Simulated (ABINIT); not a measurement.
# CdO2 (P-3m1) in ABINIT: settings compared, part 3 of 3

ABINIT 10.8.3 (patched build).

### 4 Single point, LDA

File run.abi:

```
pp_dirpath "./"
pseudos "Cd.LDA_PW-JTH.xml, O.LDA_PW-JTH.xml"

acell 3*1.0
rprim
     6.5691218453     0.0000000000     0.0000000000
    -3.2845609227     5.6890263985     0.0000000000
     0.0000000000     0.0000000000     7.8387275841
ntypat 2
znucl 48 8
natom 3
typat 1 2 2
xred
     0.0000000000     0.0000000000     0.0000000000
     0.3333333333     0.6666666667     0.2442190000
     0.6666666667     0.3333333333     0.7557810000

ecut 23.0
pawecutdg 45.0

kptopt 1
ngkpt 7 7 5
nshiftk 1
shiftk 0.0 0.0 0.0

ixc 7

nband 16
occopt 3
tsmear 0.00183747

nstep 100
tolvrs 1.0e-9

iomode 3
prtwf 0
prtden 0
prteig 0
prtebands 0
enunit 2
```

Potentials or basis: JTH PAW LDA v2.0.

Launch:

```
> mpirun --bind-to none -np 4 abinit run.abi > log 2>&1
```

run.abo:

```text
.Version 10.8.3 of ABINIT
 Symmetries : space group P-3 m 1 (#164); Bravais hP (primitive hexag.)
================================================================================
 Values of the parameters that define the memory need of the present run
     intxc =       0    ionmov =       0      iscf =      17    lmnmax =      18
     lnmax =       6     mgfft =      36  mpssoang =       3    mqgrid =    3001
     natom =       3  nloc_mem =       2    nspden =       1   nspinor =       1
    nsppol =       1      nsym =      12    n1xccc =       1    ntypat =       2
    occopt =       3   xclevel =       1
       mpw =        1562          nfft =       32400          nkpt =          32
Pmy_natom=         1
 PAW method is used; the additional fine FFT grid is defined by:
   mgfftf=        48    nfftf =     76800
================================================================================
================================================================================

--------------------------------------------------------------------------------
------------- Echo of variables that govern the present computation ------------
--------------------------------------------------------------------------------
 -outvars: echo values of preprocessed input variables --------
            acell      1.0000000000E+00  1.0000000000E+00  1.0000000000E+00 Bohr
              amu      1.12411000E+02  1.59994000E+01
             ecut      2.30000000E+01 Hartree
           enunit           2
              ixc           7
         kptrlatt        7    0    0      0    7    0      0    0    5
          kptrlen      3.91936379E+01
            natom           3
            nband          16
            ngfft          30      30      36
          ngfftdg          40      40      48
             nkpt          32
            nstep         100
             nsym          12
           ntypat           2
           occopt           3
        pawecutdg      4.50000000E+01 Hartree
           prtden           0
        prtebands           0
           prteig           0
            prtwf           0
            rprim      6.5691218453E+00  0.0000000000E+00  0.0000000000E+00
                      -3.2845609227E+00  5.6890263985E+00  0.0000000000E+00
                       0.0000000000E+00  0.0000000000E+00  7.8387275841E+00
          spgroup         164
           tolvrs      1.00000000E-09
           tsmear      1.83747000E-03 Hartree
            typat      1  2  2
           useylm           1
           xangst      0.0000000000E+00  0.0000000000E+00  0.0000000000E+00
                      -1.7639233531E-11  2.0070020802E+00  1.0130389720E+00
                       1.7381147869E+00  1.0035010401E+00  3.1350370252E+00
            xcart      0.0000000000E+00  0.0000000000E+00  0.0000000000E+00
                      -3.3333320444E-11  3.7926842657E+00  1.9143662119E+00
                       3.2845609226E+00  1.8963421328E+00  5.9243613722E+00
             xred      0.0000000000E+00  0.0000000000E+00  0.0000000000E+00
                       3.3333333333E-01  6.6666666667E-01  2.4421900000E-01
                       6.6666666667E-01  3.3333333333E-01  7.5578100000E-01
            znucl       48.00000    8.00000

================================================================================

 chkinp: Checking input parameters for consistency.

================================================================================
== DATASET  1 ==================================================================

--- !DatasetInfo
iteration_state: {dtset: 1, }
dimensions: {natom: 3, nkpt: 32, mband: 16, nsppol: 1, nspinor: 1, nspden: 1, mpw: 1562, }
cutoff_energies: {ecut:  23.0, pawecutdg:  45.0, }
[... 117 lines left out ...]
       0.000000000000      0.000000000000      0.000000000000
       0.333333333333      0.666666666667      0.244219000000
       0.666666666667      0.333333333333      0.755781000000
 rms dE/dt=  3.5786E-02; max dE/dt=  7.5913E-02; dE/dt below (all hartree)
    1       0.000000000000      0.000000000000      0.000000000000
    2       0.000000000000      0.000000000000      0.075912903730
    3       0.000000000000     -0.000000000000     -0.075912903730

 cartesian coordinates (angstrom) at end:
    1      0.00000000000000     0.00000000000000     0.00000000000000
    2     -0.00000000001764     2.00700208017961     1.01303897195246
    3      1.73811478690093     1.00350104008980     3.13503702521589

 cartesian forces (hartree/bohr) at end:
    1      0.00000000000000     0.00000000000000    -0.00000000000000
    2     -0.00000000000000    -0.00000000000000    -0.00968434008146
    3      0.00000000000000     0.00000000000000     0.00968434008146
 frms,max,avg= 4.5652417E-03 9.6843401E-03   0.000E+00  0.000E+00  0.000E+00 h/b

 cartesian forces (eV/Angstrom) at end:
    1      0.00000000000000     0.00000000000000    -0.00000000000000
    2     -0.00000000000000    -0.00000000000000    -0.49798878947029
    3      0.00000000000000     0.00000000000000     0.49798878947029
 frms,max,avg= 2.3475417E-01 4.9798879E-01   0.000E+00  0.000E+00  0.000E+00 e/A
 length scales=  1.000000000000  1.000000000000  1.000000000000 bohr
              =  0.529177210544  0.529177210544  0.529177210544 angstroms
 Fermi (or HOMO) energy (hartree) =   0.06101   Average Vxc (hartree)=  -0.37893
 Eigenvalues (hartree) for nkpt=  32  k points:
 kpt#   1, nband= 16, wtk=  0.00408, kpt=  0.0000  0.0000  0.0000 (reduced coord)
  -0.56019   -0.50580   -0.20521   -0.20521   -0.19141   -0.16876   -0.16876   -0.01924
   0.02568    0.02568    0.05917    0.05917    0.06208    0.17594    0.36364    0.56201
      occupation numbers for kpt#   1
   2.00000    2.00000    2.00000    2.00000    2.00000    2.00000    2.00000    2.00000
   2.00000    2.00000    1.46337    1.46337    0.71671    0.00000    0.00000    0.00000
 prteigrs : prtvol=0 or 1, do not print more k-points.

 Fermi (or HOMO) energy (eV) =   1.66028   Average Vxc (eV)= -10.31112
 Eigenvalues (   eV  ) for nkpt=  32  k points:
 kpt#   1, nband= 16, wtk=  0.00408, kpt=  0.0000  0.0000  0.0000 (reduced coord)
 -15.24365  -13.76350   -5.58407   -5.58407   -5.20849   -4.59213   -4.59213   -0.52342
   0.69887    0.69887    1.61012    1.61012    1.68940    4.78753    9.89503   15.29304
 prteigrs : prtvol=0 or 1, do not print more k-points.

--- !EnergyTerms
iteration_state     : {dtset: 1, }
comment             : Components of total free energy in Hartree
kinetic             :  2.73619430992567E+01
hartree             :  1.91537291633450E+01
xc                  : -8.77959053511974E+00
Ewald energy        : -5.99452953560461E+01
psp_core            :  2.77830386606645E+00
local_psp           : -6.36992809882920E+01
PAW spherical_terms :  3.33452094828445E+00
internal            : -7.97956698025053E+01
'-kT*entropy'       : -1.55308779768665E-03
total_energy        : -7.97972228903030E+01
total_energy_eV     : -2.17139305342467E+03
...

--- !EnergyTermsDC
iteration_state     : {dtset: 1, }
comment             : '"Double-counting" decomposition of free energy'
band_energy         : -3.90833872537591E+00
Ewald energy        : -5.99452953560461E+01
psp_core            :  2.77830386606645E+00
xc_dc               : -1.67100842678562E+01
PAW spherical_terms : -2.01025409167055E+00
internal            : -7.97956685748823E+01
'-kT*entropy'       : -1.55308779768665E-03
total_energy_dc     : -7.97972216626799E+01
total_energy_dc_eV  : -2.17139302001935E+03
...

--- !EnergyTermsWithPAWCore
iteration_state     : {dtset: 1, }
comment             : 'Components of total free energy, including PAW core contributions'
Total energy        : -5.73911719575361E+03
Total energy DC     : -5.73911719452599E+03
Total energy (eV)   : -1.56169334724603E+05
Total energy DC (eV): -1.56169334691198E+05
...

 Cartesian components of stress tensor (hartree/bohr^3)
  sigma(1 1)=  5.54674616E-04  sigma(3 2)=  0.00000000E+00
  sigma(2 2)=  5.54674617E-04  sigma(3 1)=  0.00000000E+00
  sigma(3 3)=  4.40292232E-04  sigma(2 1)=  8.82265556E-14

-Cartesian components of stress tensor (GPa)         [Pressure= -1.5197E+01 GPa]
- sigma(1 1)=  1.63190906E+01  sigma(3 2)=  0.00000000E+00
- sigma(2 2)=  1.63190906E+01  sigma(3 1)=  0.00000000E+00
- sigma(3 3)=  1.29538447E+01  sigma(2 1)=  2.59571488E-09

== END DATASET(S) ==============================================================
================================================================================

 -outvars: echo values of variables after computation  --------
            acell      1.0000000000E+00  1.0000000000E+00  1.0000000000E+00 Bohr
           etotal     -7.9797221663E+01
            fcart      4.3722052541E-28  5.0485877610E-28 -0.0000000000E+00
                      -8.7444105082E-28 -1.7670057163E-27 -9.6843400815E-03
                       4.3722052541E-28  1.2621469402E-27  9.6843400815E-03
            rprim      6.5691218453E+00  0.0000000000E+00  0.0000000000E+00
                      -3.2845609227E+00  5.6890263985E+00  0.0000000000E+00
                       0.0000000000E+00  0.0000000000E+00  7.8387275841E+00
           strten      5.5467461633E-04  5.5467461663E-04  4.4029223201E-04
                       0.0000000000E+00  0.0000000000E+00  8.8226555571E-14
           xangst      0.0000000000E+00  0.0000000000E+00  0.0000000000E+00
                      -1.7639233531E-11  2.0070020802E+00  1.0130389720E+00
                       1.7381147869E+00  1.0035010401E+00  3.1350370252E+00
             xred      0.0000000000E+00  0.0000000000E+00  0.0000000000E+00
                       3.3333333333E-01  6.6666666667E-01  2.4421900000E-01
                       6.6666666667E-01  3.3333333333E-01  7.5578100000E-01
 Calculation completed.
```

It took 5.3 s on 4 MPI ranks of Intel Xeon 6975P-C (Granite Rapids), shared host; peak memory 0.36 GiB.

Results:

| Property | Result |
| --- | --- |
| Free energy | -2171.3930 eV |
| Pressure | -15.2 GPa |
| Largest force | 0.498 eV/Å |
| Band gap on the k mesh | none (metal or under the smearing width) |
| Valence electrons inside the program's atomic spheres | Cd 10.42; O 4.34 |

Forces in eV/Å, atoms in the order of the input:
```
Cd   0.000  0.000  0.000
O    0.000  0.000 -0.498
O    0.000  0.000  0.498
```

Caveat: so large a pressure means that the cell lies far from this level's equilibrium, or that cutoff or potentials fall short.

### 5 Summary

```csv
level,potentials or basis,cutoff (eV),fine-grid cutoff,gap on the mesh (eV),pressure (GPa),largest force (eV/Å)
LDA,PseudoDojo NC SR LDA v0.4.1 standard,1252,-,none,-,0.48
PBEsol,PseudoDojo NC SR PBEsol v0.4.1 standard,1279,-,none,-10.8,0.30
LDA,JTH PAW LDA v2.0,626,1224.51 eV,none,-15.2,0.50
```

Alike in all rows: task single point; no spin polarisation; cell as given; k mesh 7 × 7 × 5; smearing fermi-dirac 0.05 eV.

Caveats: so large a pressure means that the cell lies far from this level's equilibrium, or that cutoff or potentials fall short (some runs).

Total energies depend on the potentials used, so only differences within one code and one set of settings carry meaning.
